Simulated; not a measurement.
Straining NbRu

These are results of DFT r2SCAN, scalar-relativistic, plane waves, PAW, not measurements. (500 eV cutoff, 16×16×16 k-mesh, Gaussian smearing of 0.10 eV, no spin polarisation)

Reference structure (relaxed):

```
CELL_PARAMETERS angstrom
3.15868 0.00000 0.00000
0.00000 3.15868 0.00000
0.00000 0.00000 3.15868
ATOMIC_POSITIONS crystal
Nb 0.00000 0.00000 0.00000
Ru 0.50000 0.50000 0.50000
```

Deformation: c alone is stretched, the rest of the cell is held and the atoms relax, all within the symmetry that the strain leaves. Energies are extrapolated to zero smearing.

```
strain (%)  ΔE (meV/atom) a (Å) b (Å) c (Å)
      -6.0           41.8  3.159  3.159  2.969
      -4.0           15.7  3.159  3.159  3.032
      -2.0            3.0  3.159  3.159  3.096
      +0.0            0.0  3.159  3.159  3.159
      +2.0            1.5  3.159  3.159  3.222
      +4.0            8.0  3.159  3.159  3.285
      +6.0           20.6  3.159  3.159  3.348
```

Problem. Does one stiffness describe the whole range?

Solution. No: the innermost pair of points gives (1/V) d²E/dε² = 116 GPa and a cubic fit over all points 181 GPa, so terms beyond the third order count over this range.

Time and hardware: 6 of the runs behind this (r2SCAN single point; inputs of 2 atoms) took 8.5 to 30 s of wall time each (median 22 s), on one thread of Arm Neoverse V2. Launch command: `dft run input.yaml --threads 1 --pin off --max-ram 2560MiB --backend cpu --events-out ev --progress --plain --runs-dir out`. The hosts were shared, so the times are rough. The program was a development build.
